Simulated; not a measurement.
# Run, KAs$_{4}$IO$_{6}$

input.yaml

```yaml
crystal:
  lattice:
    - [2.651396, 4.592353, 0.0]
    - [-2.651396, 4.592353, 0.0]
    - [0.0, 0.0, 9.206837]
  atoms:
    - { symbol: I, position: [0.0, 0.0, 0.0] }
    - { symbol: As, position: [0.3333, 0.3334, 0.21503] }
    - { symbol: As, position: [0.6666, 0.6667, 0.21503] }
    - { symbol: As, position: [0.3333, 0.3334, 0.78497] }
    - { symbol: As, position: [0.6667, 0.6667, 0.78497] }
    - { symbol: O, position: [0.5, 0.5, 0.3209] }
    - { symbol: O, position: [0.5, 0.0, 0.3209] }
    - { symbol: O, position: [0.0, 0.5, 0.3209] }
    - { symbol: O, position: [0.0, 0.5, 0.6791] }
    - { symbol: O, position: [0.5, 0.0, 0.6791] }
    - { symbol: O, position: [0.5, 0.5, 0.6791] }
    - { symbol: K, position: [0.0, 0.0, 0.5] }
  symmetry: { tolerance: 0.0003 }
kpoints:
  mp_grid: { grid: [6, 6, 3], shift: [0, 0, 0] }
  band_path:
    path:
      - [0.0, 0.0, 0.0]
      - [0.50000002, 2.0e-08, 0.0]
      - [0.66666669, 0.33333336, 0.0]
      - [0.0, 0.0, 0.0]
      - [0.0, 0.0, 0.5]
      - [0.50000002, 2.0e-08, 0.5]
      - [0.66666669, 0.33333336, 0.5]
      - [0.0, 0.0, 0.5]
      - [0.50000002, 2.0e-08, 0.5]
      - [0.50000002, 2.0e-08, 0.0]
      - [0.66666669, 0.33333336, 0.5]
    npoints: 7
magnetization:
  spin_polarized: false
scf:
  occupations: { method: fermi_dirac }
  lower_state_search: "off"
  max_iter: 200
hamiltonian:
  pseudopotentials: { kind: paw }
  xc: pbe
basis:
  ecutwfc: 420
  fft_grid_basis: typed
output:
  forces: true
  stress: true
  eigenvalues: true
  bader: true
  populations: true
  elf: true
  write_potential: true
  volumetric_format: npy
  dos:
    e_range: [-12, 8]
    de: 0.05
    projected: { site_lists: { As: [As], I: [I], K: [K], O: [O] } }
  write_density: true
checkpoint:
  read: saved_state
```

Run as

```sh
dft run input.yaml --threads 1 --pin off --max-ram 2560MiB --backend cpu --events-out ev --progress --plain --runs-dir out
```

The saved state is an earlier solution for the same cell, perhaps on another mesh. 

Output (shortened):

```
Warning: the atoms were moved onto the symmetric positions of the space group found under crystal.symmetry.tolerance 3.0e-4 (fractional; no operation is sought that the atoms, as they stand in a round, miss by more than twice it, and no atom is moved by as much as it), and the run uses the moved positions.
Pseudopotentials: kind: paw
Pseudopotential: I, paw, valence charge 17, recommended cutoff 420 eV (normal), I.paw
Pseudopotential: As, paw, valence charge 15, recommended cutoff 420 eV (normal), As.paw
Pseudopotential: O, paw, valence charge 6, recommended cutoff 420 eV (normal), O.paw
Pseudopotential: K, paw, valence charge 9, recommended cutoff 420 eV (normal), K.paw
Functional definition: PBE
  exchange = pbe_x(kappa = kappa, mu = beta*pi^2/3)
  correlation = pbe_c(beta = beta)
Crystal: 12 atoms, lattice volume = 224.208 Å³
Basis set: ecut = 420 eV, 4369 PW (Γ), exchange–correlation on 72×72×128 points (8 copies of the dense FFT grid, shifted against one another)
Bands: 74, of which v1, the nominal top of the filled ones, is band 61 counted from 1 (60 counted from 0)
Symmetry: 24 space group operations
Space group: P6/mmm (ITA 191), of the structure as read, at distance tolerance 1.8e-3 Å
k-points: 14 of 108
Initial density: read from a saved state, or passed on in memory by an earlier SCF of this step, an earlier step, the calling program or the single point that the run made first
Functional: x = pbe(κ = 0.804, μ = 0.2195), c = pbe(β = 0.0667)
SCF iter   1: F=—  Δρ=5.36e-4  dr2=6.48e-4
SCF iter   2: F=—  Δρ=2.80e-4  dr2=1.93e-4
SCF iter   3: F=—  Δρ=9.69e-5  dr2=2.75e-5
SCF iter   4: F=—  Δρ=6.25e-5  dr2=9.65e-6
SCF iter   5: F=—  Δρ=1.20e-5  dr2=4.61e-7
SCF iter   6: F=-31880.2902 eV  Δρ=4.45e-6  dr2=7.56e-8
Free energy (F): -31880.2902 eV
Harris-Foulkes:  -31880.2902 eV  (|F-HF|=1.14e-7)
Internal energy: -31880.2902 eV  (E = F + TS)
E sigma→0 (E₀):  -31880.2902 eV
Entropy (-TS):    0.0000 eV (-0.000 meV/atom)
Fermi energy:    7.3467 eV
--- Per-component energies (eV) ---
  E_band       = -1769.2585
  E_kinetic    = 1903.5782
  E_local      = -13926.4038  (includes V_loc(G=0)·N_el)
  E_nonlocal   = -2462.9293
  E_hartree    = 6814.2145
  E_xc         = -1020.5071
  E_vxc        = -1172.1882  (∫ρ·V_xc dr)
  E_paw        = -13892.3375  (= ΣΔE_a)
  E_vpaw       = 260.2364  (= ΣTr[D̂ρ^β])
  E_aug_tail   = 0.0147  (compensation charges beyond the density's cutoff)
  E_ewald      = -9295.9198
  E_smearing   =  0.0000  (= −TS)
--- Forces (eV/Å), atoms counted from 1 ---
  atom   1  I      0.0000     0.0000     0.0000
  atom   2  As     0.0000     0.0000    -0.6882
  atom   3  As     0.0000     0.0000    -0.6882
  atom   4  As     0.0000     0.0000     0.6882
  atom   5  As     0.0000     0.0000     0.6882
  atom   6  O      0.0000     0.0000     0.4344
  atom   7  O      0.0000     0.0000     0.4344
  atom   8  O      0.0000     0.0000     0.4344
  atom   9  O      0.0000     0.0000    -0.4344
  atom  10  O      0.0000     0.0000    -0.4344
  atom  11  O      0.0000     0.0000    -0.4344
  atom  12  K      0.0000     0.0000     0.0000
--- Stress (GPa, compression-positive) ---
        3.1669       0.0000       0.0000
        0.0000       3.1669       0.0000
        0.0000       0.0000       3.0834
  P = ⅓ Tr σ = 3.1390 GPa (31.390 kbar)
--- Löwdin populations: 12 sites ---
  site symbol       q [e]
     0      I     17.4208
     1     As     13.8795
     2     As     13.8795
     3     As     13.8795
     4     As     13.8795
     5      O      6.6924
     6      O      6.6924
     7      O      6.6924
     8      O      6.6924
     9      O      6.6924
    10      O      6.6924
    11      K      8.2575
  spilling = 0.0053 (of n_electrons = 122.0000)
--- Bader charges: 12 sites ---
  site symbol  charge [e]  shift [e]
     0      I     -0.5787     0.0000
     1     As      1.6607     0.0118
     2     As      1.6607     0.0118
     3     As      1.6607     0.0118
     4     As      1.6607     0.0118
     5      O     -1.1607     0.0079
     6      O     -1.1607     0.0079
     7      O     -1.1607     0.0079
     8      O     -1.1607     0.0079
     9      O     -1.1607     0.0079
    10      O     -1.1607     0.0079
    11      K      0.8999     0.0000
```

Absolute energies hang on the potentials; compare differences alone.

Origin: a database entry at a rescaled volume.

Time and hardware: the run behind this (12 atoms in its input) needed 2.1 min on one thread (processor not recorded). The program was a development build.
